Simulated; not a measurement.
## MgWO$_{4}$, a database entry at a rescaled volume

```xyz
12
Lattice="4.6698 0.0000 0.0000 0.0000 5.6513 0.0000 -0.0712 0.0000 4.9169" Properties=species:S:1:pos:R:3 pbc="T T T"
Mg    2.3171    3.8101    1.2292
Mg    2.2815    1.8412    3.6877
W    -0.0178    1.0280    1.2292
W    -0.0534    4.6233    3.6877
O     0.9419    0.6047    4.6071
O     3.6210    0.6047    2.7682
O     3.6566    5.0466    0.3098
O     0.9776    5.0466    2.1487
O     1.1672    2.1283    1.9520
O     3.4670    2.1283    0.5064
O     3.4314    3.5230    2.9649
O     1.1316    3.5230    4.4105
```

Single point with PBE, no spin polarisation. Cutoff 420 eV, PAW datasets, 5×5×5 Γ-centred k mesh, fermi-dirac filling (width 0.1 eV).

**Question.** What do density and ELF say about some of the short contacts?

**Answer.** W–O at 1.77 Å: least valence density 1.55 e/Å³ and ELF 0.34 there. Mg–O at 2.04 Å: least valence density 0.29 e/Å³ and ELF 0.07 there, a closed-shell (ionic or weak) contact. These are pseudo-fields; inside the PAW spheres they differ from the all-electron ones.

**Question.** How is the charge shared?

**Answer.** Bader charges in e: Mg +1.75, W +3.03, O -1.22 to -1.17. In the mean W gives up most and O takes most.

**Question.** What is the band gap?

**Answer.** The gap is 3.52 eV, indirect (the least direct gap found is 3.62 eV).

**Question.** Is it stable against the elements?

**Answer.** -2.42 eV an atom against the elements' usual phases (free molecules for gases, crystals otherwise, with no correction for O₂ or N₂), so it is bound against them; other compounds may still compete. Relaxing would lower it.

Origin: a database entry at a rescaled volume. Caveats: no spin-orbit coupling, which can shift this gap by tenths of an eV; atoms or cell far from equilibrium.

Time and hardware: the run behind this (12 atoms in its input) needed 1.8 min (wall time) on one thread (processor not recorded). Command: `dft run input.yaml --threads 1 --pin off --max-ram 2560MiB --backend cpu --events-out ev --progress --plain --runs-dir out`. The program was a development build.
